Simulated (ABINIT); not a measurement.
A run of ABINIT 10.8.3 (patched build) is set up as follows.

File run.abi:

```
# Pseudopotentials
pp_dirpath "./"
pseudos "Mo.GGA_PBE-JTH.xml, Ti.GGA_PBE-JTH.xml"

# Structure
acell 3*1.0
rprim
     3.0114146399    -4.4605527150     0.0000000000
     3.0114146399     4.4605527150     0.0000000000
     0.0000000000     0.0000000000     8.0326994735
ntypat 2
znucl 42 22
natom 2
typat 1 2
xred
     0.0084200000     0.0048070000     0.0056310000
     0.5007300000     0.4916300000     0.4988790000
chkprim 0
chksymtnons 0
tolsym 1.0e-6

# Plane-wave basis
ecut 15.0
pawecutdg 30.0
pawxcdev 0

# k points
kptopt 1
ngkpt 10 10 6
nshiftk 1
shiftk 0.0 0.0 0.0

# Exchange and correlation
ixc 11

# Bands and occupations
nband 17
occopt 3
tsmear 0.05 eV

# SCF cycle
nstep 100
tolvrs 1.0e-9

# Output
iomode 3
prtwf 0
prteig 0
prtebands 0
prtden 1
prtvha 1
prtvclmb 1
prtpot 1
```

Potentials or basis: JTH PAW PBE v2.0.

Run with:

```sh
$ abinit run.abi > log 2>&1
```

(1) Predict the pressure.

(2) Estimate the band gap on the k mesh.

(3) Estimate the largest force.

Results:

(1) 0.1 GPa.

(2) none (metal or under the smearing width).

(3) 0.265 eV/Å.

The PBE single point behind this (2 atoms in its input) took 1.7 min (wall time) on one thread of Arm Neoverse V1. The host was shared with other jobs.
